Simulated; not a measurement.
The system is MnAu.

```
Au Mn
1.0
     3.20776    0.00000    0.00000
     0.00000    3.20776    0.00000
     0.00000    0.00000    3.20776
Au Mn
1 1
Direct
  0.00000 0.00000 0.00000
  0.50000 0.50000 0.50000
```

The cell comes from a database or a generator and needn't be the stable form of this composition.

| Item | Value |
| --- | --- |
| Program | unnamed code |
| Task | relaxation of cell and atoms |
| Functional | PBEsol |
| Potentials or basis | built-in PAW |
| Cutoff | 420 eV (not typed: the program's choice for these potentials) |
| k mesh | 8 × 8 × 8 |
| Occupations | fermi-dirac, width 0.05 eV |
| Spin | collinear spin, ferromagnetic start |
| Starting moments | [0.0, 4.0] μB |

At the start: volume 16.50 Å³/atom.

Question: Where does the relaxation end?

Answer: It ends after 6 steps and the volume is 15.63 Å³/atom (-5.3 %); space group Pm-3m (No. 221, to 0.05 Å); moment 3.92 μB per cell.

Step by step:
| step | energy change (eV) | largest force (eV/Å) | volume (Å³) |
| --- | --- | --- | --- |
| 1 | 0.0000 | 0.0000 | 33.01 |
| 2 | -0.0173 | 0.0000 | 30.13 |
| 3 | -0.0353 | 0.0000 | 31.45 |
| 4 | -0.0358 | 0.0000 | 31.28 |
| 5 | -0.0358 | 0.0000 | 31.26 |
| 6 | -0.0352 | 0.0000 | 31.26 |

Final structure:
```
CELL_PARAMETERS angstrom
3.15023 0.00000 0.00000
0.00000 3.15023 0.00000
0.00000 0.00000 3.15023
ATOMIC_POSITIONS crystal
Au 0.00000 0.00000 0.00000
Mn 0.50000 0.50000 0.50000
```

Caveat: the plane-wave basis is chosen anew once the cell has moved, so the energies of steps on either side of that aren't comparable; the PAW data sets come from PBE, with cores solved anew for the run's functional, which leaves a small shift of forces and pressure.

The PBEsol cell relaxation behind this (2 atoms in its input) took 12 s of wall time on 2 threads of Intel Xeon at 2.7 GHz, with a peak memory of 0.38 GiB. Command: `dft run input.yaml --threads 2 --pin off --max-ram 5632MiB --backend cpu --events-out ev --progress --plain --runs-dir out`. The host was shared with other jobs. The program was a development build.
